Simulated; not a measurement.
**Cu2O: Cu vacancy**

These are results of DFT LDA, scalar-relativistic, plane waves, PAW, not measurements. Run with 420 eV cutoff, 2×2×2 k-mesh, shifted by half a step, Gaussian smearing of 0.01 eV, collinear spin.

Host crystal, relaxed:

```
CELL_PARAMETERS angstrom
4.16631 0.00000 0.00000
0.00000 4.16631 0.00000
0.00000 0.00000 4.16631
ATOMIC_POSITIONS crystal
Cu 0.25000 0.25000 0.75000
Cu 0.75000 0.25000 0.25000
Cu 0.25000 0.75000 0.25000
Cu 0.75000 0.75000 0.75000
O 0.50000 0.50000 0.50000
O 0.00000 0.00000 0.00000
```

Supercell of 42 atoms, rows in host cell vectors: 1 1 1; 0 -2 1; 1 0 -2. Atoms relax at the host's cell from a start displaced at random by 0.06 Å near the defect, so other minima may exist. The cell is small, so energies carry finite-size errors of tenths of an eV. The host's Kohn–Sham gap is 0.71 eV. Charged cells are corrected for image charges with the computed static dielectric tensor (mean 10.9) and aligned with the host's potential at far atoms (alignment terms reach 0.48 eV). No band-filling term is added, and the Fermi level counts from the host's valence band top.

Starting moments were lost in some runs.

Defect: Cu vacancy at (0.250, 0.250, 0.750) of the host cell.

Task: Does the neutral defect carry a moment, and how do its surroundings relax?

Result: It changes the cell's moment by 0.49 μB (a fraction, from partly filled bands). The nearest neighbours before are 2 O at 1.80 Å; after relaxation the atoms near the site are 1 O at 1.58 Å, 1 O at 1.59 Å; the largest move is 0.22 Å.

Task: Charges 0, -1 were computed. Which is stable where in the gap?

Result: Among the charges computed the stable one is -1 at the valence band top and stays so across the gap. In charge 0 the extra carrier would gain by moving to a band edge of the host, so it isn't bound in the gap. In charge 0 the cell has partly filled bands: a level of the defect may be part filled, the carrier may sit in the host's bands, or levels may cross between the k points, so transitions that involve it are doubtful. Levels between neighbouring charges: (0/-1) -0.01 eV.

Cost: 3 runs of about 70 core-minutes in all, on Intel Xeon Processor @ 2.70GHz (shared hosts).